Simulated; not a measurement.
HfS: a run of the program with trial settings.

```yaml
crystal:
  lattice:
    - [3.3851959966, 0.0, 0.0]
    - [-1.6925979983, 2.9316657298, 0.0]
    - [0.0, 0.0, 3.42923596]
  atoms:
    - { symbol: Hf, position: [0.0, 0.0, 0.0] }
    - { symbol: S, position: [0.6666666667, 0.3333333333, 0.5] }
basis:
  ecutwfc: 420
kpoints:
  mp_grid: { kspacing: 0.39 }
hamiltonian:
  xc: lda
scf:
  occupations: { method: cold, width: "0.005 Ry" }
output:
  forces: true
  stress: true
  eigenvalues: true
  populations: true
accuracy: low
```

Command:

```bash
dft run input.yaml --threads 1 --pin off --max-ram 1331MiB --backend cpu --events-out ev --progress --plain --runs-dir out
```

From the log (HF is the Harris–Foulkes energy, dr2 the density residual in eV):

```text
Pseudopotential: Hf, paw, valence charge 26, recommended cutoff 420 eV (normal)
Pseudopotential: S, paw, valence charge 6, recommended cutoff 420 eV (normal)
Crystal: 2 atoms, lattice volume = 34.033 Å³
Basis set: ecut = 420 eV, 671 PW (Γ)
Bands: 20, of which v1, the nominal top of the filled ones, is band 16 counted from 1 (15 counted from 0)
Symmetry: 12 space group operations
Space group: P-6m2 (ITA 187), of the structure as read, at distance tolerance 3.2e-5 Å
k-points: 21 of 180 (time reversal used)
PAW frozen core: Hf, regenerated for the run's functional, and the local potential with it (the file was generated under x = pbe(κ = 0.804, μ = 0.2195), c = pbe(β = 0.0667))
PAW frozen core: S, regenerated for the run's functional, and the local potential with it (the file was generated under x = pbe(κ = 0.804, μ = 0.2195), c = pbe(β = 0.0667))
Initial density: superposition of atomic densities, corrected by the library's trained network
SCF iter   1: HF=-16349.792030 eV  Δρ=6.65e-3  dr2=1.35e-2
SCF iter   2: HF=-16349.787581 eV  S|Δr|=    0.00e0  Δρ=2.88e-3  dr2=1.35e-3
SCF iter   3: HF=-16349.787359 eV  S|Δr|=    0.00e0  Δρ=1.08e-3  dr2=3.75e-4
SCF iter   4: HF=-16349.787254 eV  S|Δr|=    0.00e0  Δρ=3.68e-4  dr2=1.82e-5
SCF iter   5: HF=-16349.787250 eV  S|Δr|=    0.00e0  Δρ=7.53e-5  dr2=6.65e-7
SCF iter   6: F=-16349.787250 eV  HF=-16349.787250 eV  S|Δr|=    0.00e0  Δρ=2.04e-5  dr2=5.33e-8
SCF 1 converged in 6 iterations: F = -16349.787250 eV  dr2 = 5.33e-8
SCF converged after 6 iterations
Stability not checked: this state was not tested for a lower state beside it, because cold or Methfessel-Paxton smearing, or corrected tetrahedra, fill the levels in a way that the test cannot read (fill_not_monotonic; see scf.lower_state_search)
Free energy (F): -16349.787250 eV
E sigma→0 (E₀):  -16349.787068 eV
Entropy (-TS):   -0.000546 eV (-0.273 meV/atom)
Fermi energy:    18.277140 eV
Step filling:    the computed levels leave a gap of 0.0101 eV = 0.1 smearing widths at the electron count; against every level under it full and every level over it empty, smearing changes F+E_penalty+E_count by -0.414 meV and its σ→0 estimate by -0.231 meV
--- Forces (eV/Å), atoms counted from 1 ---
  atom   1  Hf     0.00000000     0.00000000     0.00000000
  atom   2  S     -0.00000000     0.00000000     0.00000000
--- Stress (GPa, compression-positive) ---
       -6.977919       0.000000      -0.000000
        0.000000      -6.977919      -0.000000
       -0.000000      -0.000000      -7.720511
  P = ⅓ Tr σ = -7.2254 GPa (-72.254 kbar)
```

The inputs are trials, many of them unsound on purpose. Their numbers show the effect of the settings and aren't properties of the material.

Wall-clock times with 2 atoms in the input: PBE single point, 3 s; LDA single point, 4.3 s. They ran on one thread (processor not recorded). The times give a sense of scale, and aren't a controlled comparison. The program was a development build.
